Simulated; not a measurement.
# BaTiO3 with a Ba vacancy: do the settings matter for the field gradients?

Cell: a supercell of BaTiO3 (cubic perovskite type, Pm-3m) built from a refined structure from the COD, with all atoms left at the host's positions.

Space group Im-3m (No. 229); a = 8.0120 Å.

```csv
site,Wyckoff,site symmetry,x,y,z
Ba,6b,4/mm.m,0.5000,0.5000,0.0000
Ti,8c,.-3m,0.2500,0.2500,0.2500
O,24h,m.m2,0.5000,0.2500,0.2500
```

One atom of each set is listed; the run and its k-mesh use a cell of 19 atoms with edges of 6.94, 6.94, 6.94 Å.

Reference run. Method: Kohn–Sham DFT, PBE, plane waves and PAW, scalar-relativistic, 420 eV cutoff, Γ-centred 3×3×3 k-points, Fermi–Dirac smearing 0.01 eV, cell charge -2.

Question: The input is changed as follows: `hamiltonian.hubbard`: not typed → {sites: [{species: Ti, l: d, u_eff: 6.0}], double_counting: fll}; `scf.mixing.algorithm`: not typed → broyden; `scf.mixing.beta`: not typed → 0.05. What happens to V_zz (10²¹ V/m²) and η?

Answer: 

```csv
site,V_zz reference,η reference,V_zz changed,η changed
Ba,-2.13,0.00,-1.96,0.00
Ti,-0.083,0.00,-0.019,0.00
O,2.84,0.49,4.81,0.37
```

The largest change of V_zz is on O, from 2.84 to 4.81. In per cent, |V_zz| changes by -8 on Ba, +70 on O (all sites that start above 0.5). SCF iterations: 9 and 20.

On the reference run: The defect repeats with the cell of 19 atoms, so it feels its images: sites between two images don't show the values beside a lone defect, and zeros or small values of η there can come from the images' arrangement. O carries a gradient in the pure host already, so the values there aren't the defect's effect alone. This high-symmetry form of BaTiO3 is unstable when cold, to polar off-centring of Ti. The symmetry of the cell holds that distortion back, wholly or in part, and it would change the field gradients, the more the larger the distortion. A uniform background compensates the cell's charge. Without spin–orbit coupling (the program notes it for Ba) the gradients can shift by some per cent, and by up to a factor of two, as the program warns. The cell keeps the host's lattice, where the PBE pressure is -10 GPa (in a charged cell this depends on the convention for the mean potential). The neighbours have not yet relaxed around the defect (largest force 0.55 eV/Å), so a real crystal will differ.

Of two timed runs behind this (inputs of 19 atoms), the shorter took 13 s of wall time and the longer 20 s, on one thread of Arm Neoverse V2. Launch command: `dft run input.yaml --threads 1 --pin off --max-ram 3072MiB --backend cpu --events-out ev --progress --plain --runs-dir out`. The machines were shared, so the times are rough. The program was a development build.
